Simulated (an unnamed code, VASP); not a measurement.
Two plane-wave programs on SrTe

The input INCAR:

```
PREC = Accurate
ENCUT = 520
EDIFF = 1E-7
ISMEAR = 0
SIGMA = 0.05
LREAL = False
LASPH = True
NELM = 100
ALGO = Normal
ISIF = 2
LWAVE = False
LCHARG = False
GGA = PE
NBANDS = 15
```

File KPOINTS:

```
regular mesh
0
Gamma
  8 8 8
```

POSCAR

```
SrTe
1.0
    4.0879160000      0.0000000000      0.0000000000
    0.0000000000      4.0879160000      0.0000000000
    0.0000000000      0.0000000000      4.0879160000
Sr Te
1 1
Direct
    0.0000000000      0.0000000000      0.0000000000
    0.5000000000      0.5000000000      0.5000000000
```

Input for the unnamed code:

```yaml
crystal:
  lattice:
    - [4.087916, 0.0, 0.0]
    - [0.0, 4.087916, 0.0]
    - [0.0, 0.0, 4.087916]
  atoms:
    - { symbol: Sr, position: [0.0, 0.0, 0.0] }
    - { symbol: Te, position: [0.5, 0.5, 0.5] }
basis:
  ecutwfc: 420
kpoints:
  mp_grid: { grid: [8, 8, 8] }
hamiltonian:
  xc: pbe
scf:
  occupations: { method: gaussian, width: 0.05 }
output:
  forces: true
  stress: true
  eigenvalues: true
```

The cell comes from a database or a generator and needn't be the stable form of this composition.

Alike in both runs: task single point; functional PBE; k mesh 8 × 8 × 8; occupations gaussian, width 0.05 eV; no spin polarisation.

|  | VASP | unnamed code |
| --- | --- | --- |
| version | VASP 6.6.1 | unnamed code |
| potentials or method | VASP PAW PBE potentials, release 64 (Sr_sv, Te) | scalar-relativistic, plane waves, PAW |
| plane-wave cutoff (eV) | 520 | 420 |
| valence electrons in the cell | 16 | 26 |

```csv
,VASP,unnamed code,unnamed code less VASP
gap on the k mesh at the Fermi level (eV),0.47,0.49,+0.018
least direct gap on the mesh (eV),0.47,0.49,+0.018
pressure (GPa),0.0,-0.1,-0.11
```

The functional is the same, so the differences come from potentials, cutoffs and numerics. The two sets of potentials don't hold the same shells in valence.

Caveats: spin-orbit coupling is left out, which moves the levels of the heavy elements. A hybrid or GW would open this gap; PBE tends to underestimate it. A k mesh can miss the band edges.
